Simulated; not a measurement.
**Frozen normal mode in AlN**

The calculation used DFT r2SCAN, scalar-relativistic, plane waves, PAW. Cutoff 500 eV, Γ-centred 8×8×8 k-points, Gaussian smearing of 0.05 eV. No spin polarisation. Energies are free energies at this smearing, counted from the undisturbed cell; pressure is positive in compression.

The undisturbed cell (relaxed at this level):

```
Al N
1.0
    -3.10667    0.00000    0.00000
     0.00000    5.38090    0.00000
     1.55333   -2.69045   -4.97840
Al N
4 4
Direct
  0.99915 0.33249 0.99831
  0.49915 0.83249 0.99831
  0.24915 0.91582 0.49831
  0.74915 0.41582 0.49831
  0.80835 0.14168 0.61669
  0.30835 0.64168 0.61669
  0.05835 0.72501 0.11669
  0.55835 0.22501 0.11669
```

A zone-centre mode of this cell is frozen in: each atom moves by x times its row below, so x is the largest displacement.
```
atom ux uy uz
 Al1  0.000  -0.081  -0.017
 Al2  0.000   0.081   0.017
 Al3  0.000  -0.010  -0.046
 Al4  0.000   0.010   0.046
  N5  0.000   0.025   0.511
  N6  0.000  -0.025  -0.511
  N7  0.000   1.000   0.000
  N8  0.000  -1.000   0.000
```

```
  x (Å)  ΔE (meV/cell)
-0.3000         3441.8
-0.1500          826.0
 0.0000            0.0
 0.0375           51.0
 0.0750          204.4
 0.1125          461.9
 0.1875         1300.5
 0.2250         1890.2
 0.2625         2601.4
```

Question: Predict the force along the mode (eV/Å) at each point.

Answer:
```tsv
x (Å)	force along the mode (eV/Å)
-0.3000	24.21
-0.1500	11.16
0.0000	0.00
0.0375	-2.72
0.0750	-5.47
0.1125	-8.27
0.1875	-14.16
0.2250	-17.32
0.2625	-20.65
```

Cost: 9 runs of about 9.7 core-minutes in all, on Arm Neoverse V2 (shared hosts).